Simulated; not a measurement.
Crystal: Zn2SeS.

```
CELL_PARAMETERS angstrom
1.95375 1.12800 6.38365
-1.95375 1.12800 6.38365
0.00000 -2.25600 6.38365
ATOMIC_POSITIONS crystal
Se 0.62453 0.62453 0.62453
Zn 0.49638 0.49638 0.49638
Zn 0.00374 0.00374 0.00374
S 0.12535 0.12535 0.12535
```

The cell comes from a database or a generator and needn't be the stable form of this composition.

Base run:

| Item | Value |
| --- | --- |
| Program | unnamed code |
| Functional | PBEsol |
| Potentials or basis | built-in PAW |
| Cutoff | 420 eV (not typed: the program's choice for these potentials) |
| k mesh | 8 × 8 × 8 |
| Occupations | fermi-dirac, width 0.05 eV |
| Spin | no spin polarisation |

Its results: band gap on the k mesh 1.37 eV, direct; pressure -1.2 GPa; largest force 0.018 eV/Å.

Problem. The run is repeated on the same cell with these changes: spin from no spin polarisation to spin-orbit coupling, no magnetisation; potential files from those of the base run to others of the same set. What comes out?

Solution. Band gap on the k mesh 1.26 eV, direct; pressure -1.2 GPa; largest force 0.018 eV/Å.

Spin-orbit coupling splits the band edges, which narrows the gap.

Caveats: the PAW data sets come from PBE, with cores solved anew for the run's functional, which leaves a small shift of forces and pressure.

Wall times with 4 atoms in the input: PBEsol band structure, 25 s; PBEsol band structure with spin-orbit coupling, 1.7 min. They ran on 2 threads of Arm Neoverse V1. Launch command: `dft run input.yaml --threads 2 --pin off --max-ram 5632MiB --backend cpu --events-out ev --progress --plain --runs-dir out`. This isn't a like-for-like benchmark. The hosts were shared, so the times are rough. The program was a development build.
